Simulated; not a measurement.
# NbB2 (P6/mmm): single point with PBE

Aim: the single point of NbB2 with PBE.

All numbers are computed with an electronic-structure code; they aren't measurements. Logs are shortened: lines on timing, memory, paths and dates and some standing lists are left out, and cuts for length are marked.

### 1 The structure

Symmetry: P6/mmm, No. 191, hexagonal system. The conventional cell has a = 3.086 Å, b = 3.086 Å, c = 3.306 Å, α = 90.00°, β = 90.00°, γ = 120.00°. Around Nb (site symmetry 6/mmm) lie 12 B at 2.43 Å. B (site symmetry -6m2) is surrounded by 3 B at 1.78 Å.

### 2 Single point, PBE

The input, input.yaml:

```yaml
crystal:
  lattice:
    - [3.086, 0.0, 0.0]
    - [-1.543, 2.6725543961, 0.0]
    - [0.0, 0.0, 3.306]
  atoms:
    - { symbol: Nb, position: [0.0, 0.0, 0.0] }
    - { symbol: B, position: [0.6666666667, 0.3333333333, 0.5] }
    - { symbol: B, position: [0.3333333333, 0.6666666667, 0.5] }
hamiltonian:
  xc: pbe
  pseudopotentials: { kind: paw }
kpoints:
  mp_grid: { grid: [10, 10, 8] }
scf:
  occupations: { method: gaussian, width: 0.015 }
output:
  forces: true
  stress: true
  eigenvalues: true
  write_density: true
  write_potential: true
  elf: true
  volumetric_format: npy
```

Potentials or basis: built-in PAW.

Started as:

```bash
> dft run input.yaml --threads 2 --pin off --max-ram 5632MiB --backend cpu --events-out ev --progress --plain --runs-dir out
```

What it wrote:

```text
Warning: RAYON_NUM_THREADS=2 ignored (pool sized by the plan → 2); use --threads N
Engine: dft, x86_64-unknown-linux-gnu
Pseudopotentials: kind: paw
Pseudopotential: Nb, paw, valence charge 13, recommended cutoff 420 eV (normal), Nb.paw
Pseudopotential: B, paw, valence charge 3, recommended cutoff 420 eV (normal), B.paw
Functional definition: PBE
  parameter kappa = 0.804
  parameter beta = 0.06672455060314922
  exchange = pbe_x(kappa = kappa, mu = beta*pi^2/3)
  correlation = pbe_c(beta = beta)
Crystal: 3 atoms, lattice volume = 27.266 Å³
Basis set: ecut = 420 eV, 551 PW (Γ), exchange–correlation on 48×48×48 points (8 copies of the dense FFT grid, shifted against one another)
Bands: 14, of which v1, the nominal top of the filled ones, is band 10 counted from 1 (9 counted from 0)
Symmetry: 24 space group operations
Space group: P6/mmm (ITA 191), of the structure as read, at distance tolerance 3.0e-5 Å
k-points: 70 of 800
Non-local potential: Nb, projectors of the file, l = 0: 3, l = 1: 2, l = 2: 2, l = 3: 1
Non-local potential: B, projectors of the file, l = 0: 2, l = 1: 2, l = 2: 1
PAW form: soft (Blöchl's): semilocal exchange-correlation on the pseudo side does not see the compensation charge
PAW one-centre angular grid: Nb, 590 points (default); XC on 64 Gauss nodes
PAW one-centre angular grid: B, 110 points (default); XC on 64 Gauss nodes
Initial density: superposition of atomic densities (neutral atoms: chi_scale 0, normalization atom), corrected by the library's trained network
Initial wavefunctions: pseudopotential atomic-orbital guess
Functional: x = pbe(κ = 0.804, μ = 0.2195149727645171), c = pbe(β = 0.06672455060314922)
SCF iter   1: F=—  HF=-4866.290800 eV  |F-HF|=—  |Δ(HF+E_count)|=         —  Δρ=1.22e-3  dr2=2.42e-4  ethr=1.77e-3  ⟨swp⟩=6.2  Hψ=5245  notcnv=0
preconditioner: auto → none  [insulator: Δε(μ)=0.017 eV  Ē_g=9.455 eV  σ=0.015 eV  W_gap=0.51  n_scr=8 (ndim 8)  ℏωp=23.6 eV  f_vac=0.000  D(μ)=4.28/eV (n_scr^D=70)  ε∞_Penn≈7.2]
SCF iter   2: F=—  HF=-4866.290751 eV  |F-HF|=—  |Δ(HF+E_count)|=   4.88e-5  Δρ=5.94e-4  dr2=2.99e-5  ethr=1.27e-6  ⟨swp⟩=2.2  Hψ=2320  notcnv=0  defer=14
SCF iter   3: F=—  HF=-4866.290783 eV  |F-HF|=—  |Δ(HF+E_count)|=   3.17e-5  Δρ=1.37e-4  dr2=1.76e-6  ethr=1.57e-7  ⟨swp⟩=2.6  Hψ=1598  notcnv=0  defer=14
iter 4 did not close the SCF: its close was put off for the readings that it lacked (scf_convergence_deferred on its scf_iter line)
SCF iter   4: F=-4866.290784 eV  HF=-4866.290784 eV  |F-HF|=6.37e-8  |Δ(HF+E_count)|=   1.34e-6  Δρ=2.88e-5  dr2=5.54e-8  ethr=9.28e-9  ⟨swp⟩=2.8  Hψ=1547  notcnv=0  defer=14
iter 5 did not close the SCF: its close was put off for the readings that it lacked (scf_convergence_deferred on its scf_iter line)
SCF iter   5: F=-4866.290784 eV  HF=-4866.290784 eV  |F-HF|=1.06e-9  |Δ(HF+E_count)|=   6.97e-8  Δρ=4.76e-6  dr2=3.64e-9  ethr=2.92e-10  ⟨swp⟩=3.0  Hψ=1627  notcnv=0  defer=14
SCF iter   6: F=-4866.290784 eV  HF=-4866.290784 eV  |F-HF|=8.64e-11  |Δ(HF+E_count)|=  2.81e-10  Δρ=7.23e-7  dr2=1.04e-10  ethr=1.92e-11  ⟨swp⟩=5.7  Hψ=5149  notcnv=0
SCF 1 converged in 6 iterations: F = -4866.290784 eV  dr2 = 1.04e-10
SCF converged after 6 iterations
Free energy (F): -4866.290784 eV
Harris-Foulkes:  -4866.290784 eV  (|F-HF|=8.64e-11)
Internal energy: -4866.290265 eV  (E = F + TS)
E sigma→0 (E₀):  -4866.290525 eV
Entropy (-TS):   -0.000519 eV (-0.173 meV/atom)
Fermi energy:    18.699346 eV
--- Per-component energies (eV) ---
  E_band       = -14.193810
  E_kinetic    = 499.191450
  E_local      = -698.514584  (includes V_loc(G=0)·N_el)
  E_nonlocal   = 140.603304
  E_hartree    = 225.436980
  E_xc         = -243.206444
  E_vxc        = -293.860778  (∫ρ·V_xc dr)
  E_paw        = -3230.394960  (= ΣΔE_a)
  E_vpaw       = -112.486910  (= ΣTr[D̂ρ^β])
  E_aug_tail   = 0.000005  (compensation charges beyond the density's cutoff)
  E_ewald      = -1559.406015
  E_smearing   = -0.000519  (= −TS)
  E_closure    = -0.000000  (closes the sum)
  Σ components = -4866.290784   (vs F -4866.290784, Δ=0.00e0)
--- Forces (eV/Å), atoms counted from 1 ---
  atom   1  Nb     0.00000000    -0.00000000     0.00000000
  atom   2  B     -0.00000000     0.00000000     0.00000000
  atom   3  B     -0.00000000    -0.00000000    -0.00000000
  max |Σ_I F_I| component: 1.11e-16 eV/Å
--- Stress (GPa, compression-positive) ---
        6.728277      -0.000000      -0.000000
       -0.000000       6.728277      -0.000000
       -0.000000      -0.000000       5.519276
  P = ⅓ Tr σ = 6.3253 GPa (63.253 kbar)
--- Band table (eV; the first three rows and the last of 70) ---
  k-point 0: bands = ["-36.9939", "-13.1911", "-12.7222", "-12.7222", "4.3838", "14.4057", "14.4057", "14.4201", "15.5718", "20.0301", "20.0301", "21.9102", "21.9102", "23.0946"]
  k-point 1: bands = ["-36.9904", "-13.2478", "-12.7177", "-12.7177", "4.6366", "13.5264", "14.5821", "14.5821", "16.3528", "19.1958", "19.1958", "21.3716", "21.3716", "23.1587"]
  k-point 2: bands = ["-36.9820", "-13.3820", "-12.7070", "-12.7070", "5.3245", "12.1211", "15.1048", "15.1048", "17.5600", "18.0351", "18.0351", "20.1012", "20.1012", "23.1143"]
  k-point 69: bands = ["-36.8668", "-13.3593", "-13.2745", "-13.1318", "8.0745", "9.0343", "12.5560", "14.2953", "14.4269", "20.9737", "23.0764", "23.1843", "23.7163", "24.5876"]
```

It took 0.49 s on 2 threads of AMD EPYC 9R45 (Zen 5), shared host; peak memory 0.37 GiB.

Results:

```yaml
Free_energy: -4866.2908 eV
Pressure: 6.3 GPa
Band_gap_on_the_k_mesh: none (metal or under the smearing width)
```

Levels at points of the mesh, in eV from the Fermi level:
```
             k point  band 6  band 7  band 8  band 9  band 10  band 11  band 12  band 13
  (0.00, 0.00, 0.00)   -4.29   -4.29   -4.28   -3.13     1.33     1.33     3.21     3.21
 (0.00, 0.00, -0.50)   -8.58   -1.92   -1.92   -1.71    -1.71    -1.13    -1.13     0.68
 (0.00, -0.50, 0.00)   -9.79   -5.22   -4.45   -4.21     0.39     1.79     2.67     3.28
(0.00, -0.50, -0.50)   -8.16   -6.25   -5.81   -3.35     2.22     3.05     3.66     5.15
```
